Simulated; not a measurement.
**AsP: energy from the work of forces and stress**

```xyz
2
Lattice="1.8426 1.0638 3.3263 -1.8426 1.0638 3.3263 0.0000 -2.1277 3.3263" Properties=species:S:1:pos:R:3 pbc="T T T"
P     0.0000    0.0000    7.7089
As    0.0000    0.0000    2.2700
```

The calculation used an electronic-structure code, DFT PBE, scalar-relativistic, plane waves, PAW.

Settings: cutoff 420 eV, Γ-centred mesh 15×15×15 on the computed 2-atom cell, Gaussian smearing of 0.10 eV; no spin polarisation.

At the start the stress (GPa, compression positive, xx yy zz yz xz xy) is -0.66 -0.66 0.35 0.00 0.00 0.00 and the forces (eV/Å) are P1 (0.00, 0.00, 0.01); As2 (0.00, 0.00, -0.01). Each variant moves atoms by u and then strains the cell by ε, so an atom ends at (r + u)(1 + ε); shears are tensor components, each standing twice in ε. The starting volume is 39.12 Å³.

Variant 1: strain (xx yy zz yz xz xy, %) 0.18 0.18 -5.82 0.00 0.00 0.00, moves (Å) P1 (0.000, 0.000, -0.250); As2 (0.000, 0.000, 0.250). There the stress is -2.34 -2.34 -5.44 0.00 0.00 0.00 GPa and the forces (eV/Å) are P1 (0.00, 0.00, -0.36); As2 (0.00, 0.00, 0.36).

Variant 2: strain (xx yy zz yz xz xy, %) -0.03 -0.03 8.97 0.00 0.00 0.00, moves (Å) P1 (0.000, 0.000, -0.060); As2 (0.000, 0.000, 0.060). There the stress is -5.62 -5.62 -11.28 0.00 0.00 0.00 GPa and the forces (eV/Å) are P1 (0.00, 0.00, 1.64); As2 (0.00, 0.00, -1.64).

Variant 3: no strain, moves (Å) P1 (0.000, 0.000, 0.090). There the stress is 1.31 1.31 3.51 0.00 0.00 0.00 GPa and the forces (eV/Å) are P1 (0.00, 0.00, -0.78); As2 (0.00, 0.00, 0.78).

Variant 4: strain (xx yy zz yz xz xy, %) -2.81 -2.81 0.19 0.00 0.00 0.00, moves (Å) P1 (0.000, 0.000, -0.100); As2 (0.000, 0.000, 0.100). There the stress is 1.80 1.80 -5.25 0.00 0.00 0.00 GPa and the forces (eV/Å) are P1 (0.00, 0.00, 1.04); As2 (0.00, 0.00, -1.04).

Q: Estimate each change of free energy from forces and stresses by the trapezoid rule along the path (r + tu)(1 + tε), t from 0 to 1, and compare with the computed change.

A: The derivative of the energy along the path is −F·u(1 + tε) for the atoms and −V σ(1 + tε)⁻¹ : ε for the cell, with F, σ and V taken at t (σ positive in compression; 1 eV/Å³ = 160.2 GPa). Averaging t = 0 and t = 1 gives, in meV per atom:
| variant | work on atoms | work on cell | sum | computed |
| --- | --- | --- | --- | --- |
| 1 | -40.6 | -17.5 | -58.2 | 108.2 |
| 2 | 53.8 | 59.6 | 113.4 | 116.2 |
| 3 | 17.3 | 0.0 | 17.3 | 17.1 |
| 4 | 52.7 | 4.3 | 57.0 | 64.4 |

The rule is exact for a quadratic energy surface and overshoots a term ct³ by c/2, so the difference between the last two columns measures the net anharmonic part along the path (terms of opposite sign can cancel, and the finite basis adds a little): 1 to 154 % here. The largest difference belongs to a path far outside the harmonic range.

Time and hardware: 5 timed runs behind this (PBE single point; inputs of 2 atoms) took 18 to 25 s of wall time each (median 22 s), on one thread (processor not recorded). The program was a development build.
